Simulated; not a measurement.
The system is SiO2.

```
Si O
1.0
     4.91656    0.00000    0.00000
    -2.45828    4.25786    0.00000
     0.00000    0.00000    5.43163
Si O
3 6
Direct
  0.46880 0.00000 0.66667
  0.53120 0.53120 0.00000
  0.00000 0.46880 0.33333
  0.73144 0.14454 0.45218
  0.85546 0.58690 0.11885
  0.41310 0.26856 0.78551
  0.26856 0.41310 0.21449
  0.58690 0.85546 0.88115
  0.14454 0.73144 0.54782
```

The cell comes from a database or a generator and needn't be the stable form of this composition.

Base run:

| Item | Value |
| --- | --- |
| Program | unnamed code |
| Functional | RPBE |
| Potentials or basis | built-in PAW |
| Cutoff | 420 eV |
| Density cutoff | 1680 eV |
| k mesh | 6 × 6 × 5 |
| Occupations | fermi-dirac, width 0.05 eV |
| Spin | no spin polarisation |

Its results: band gap on the k mesh 6.18 eV, indirect (least direct gap 6.47 eV); pressure 9.0 GPa; largest force 0.409 eV/Å.

Problem. The run is repeated on the same cell with these changes: functional from RPBE to r2SCAN; cutoff from 420 eV to 500 eV; density cutoff from 1680 eV to 2000 eV. What comes out?

Solution. Band gap on the k mesh 6.60 eV, indirect (least direct gap 6.90 eV); pressure 0.1 GPa; largest force 0.034 eV/Å.

r2SCAN gives the wider gap, since meta-GGAs in the generalised Kohn-Sham scheme recover part of the derivative discontinuity.

Caveats: the PAW data sets come from PBE, with cores solved anew for the run's functional, which leaves a small shift of forces and pressure; the potentials were made for another functional, which shifts forces and pressure (some runs).

Not every run made on this cell is shown here.

Wall-clock times with 9 atoms in the input: RPBE band structure, 12 s on 4 threads of Arm Neoverse V2; r2SCAN band structure, 52 s on 4 threads of Arm Neoverse N1. Launch command: `dft run input.yaml --threads 4 --pin off --max-ram 11264MiB --backend cpu --events-out ev --progress --plain --runs-dir out`. Each time covers all that its run computed. The hosts were shared with other jobs. The program was a development build.
